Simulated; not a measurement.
A calculation with the program of HgS (native input, structure typed inline):

input.yaml

```yaml
crystal:
  lattice:
    - [0.0, 2.92585, 2.92585]
    - [2.92585, 0.0, 2.92585]
    - [2.92585, 2.92585, 0.0]
  atoms:
    - { symbol: Hg, position: [0.0, 0.0, 0.0] }
    - { symbol: S, position: [0.75, 0.75, 0.75] }
hamiltonian:
  xc: { exchange: rpw86, correlation: pbe }
  pseudopotentials: { kind: paw_fr }
magnetization:
  noncollinear: true
  spin_orbit: true
kpoints:
  mp_grid: { grid: [8, 8, 8] }
scf:
  occupations: { method: fermi_dirac, width: 0.01 }
output:
  forces: true
  stress: true
  eigenvalues: true
  efg: {}
```

Potentials or basis: built-in PAW.

Command:

```console
$ dft run input.yaml --threads 1 --pin off --max-ram 2560MiB --backend cpu --events-out ev --progress --plain --runs-dir out
```

Measurements of this composition are mostly on another form, of space group No. 152.

Write the same calculation in another form: native input, Cartesian positions.

As run:

The input input.yaml:

```yaml
crystal:
  lattice:
    - [0.0, 2.92585, 2.92585]
    - [2.92585, 0.0, 2.92585]
    - [2.92585, 2.92585, 0.0]
  atoms:
    - { symbol: Hg, position_ang: [0.0, 0.0, 0.0] }
    - { symbol: S, position_ang: [4.388775, 4.388775, 4.388775] }
hamiltonian:
  xc: { exchange: rpw86, correlation: pbe }
  pseudopotentials: { kind: paw_fr }
magnetization:
  noncollinear: true
  spin_orbit: true
kpoints:
  mp_grid: { grid: [8, 8, 8] }
scf:
  occupations: { method: fermi_dirac, width: 0.01 }
output:
  forces: true
  stress: true
  eigenvalues: true
  efg: {}
  write_density: true
  write_potential: true
  elf: true
  volumetric_format: npy
```

Potentials or basis: built-in PAW.

Command:

```bash
$ dft run input.yaml --threads 1 --pin off --max-ram 2560MiB --backend cpu --events-out ev --progress --plain --runs-dir out
```

Both were run:

|  | native input, structure typed inline | native input, Cartesian positions |
| --- | --- | --- |
| Pressure | 6.9 GPa | 6.9 GPa |
| Band gap on the k mesh | 0.11 eV, direct | 0.11 eV, direct |

Keys that steer only the numerical path or the files written may differ.

Caveat: the PAW data sets come from PBE, with cores solved anew for the run's functional, which leaves a small shift of forces and pressure.

Of two timed runs behind this (inputs of 2 atoms), the shorter took 10 s of wall time and the longer 14 s, on one thread of Arm Neoverse V2. The hosts were shared, and the program was a development build.
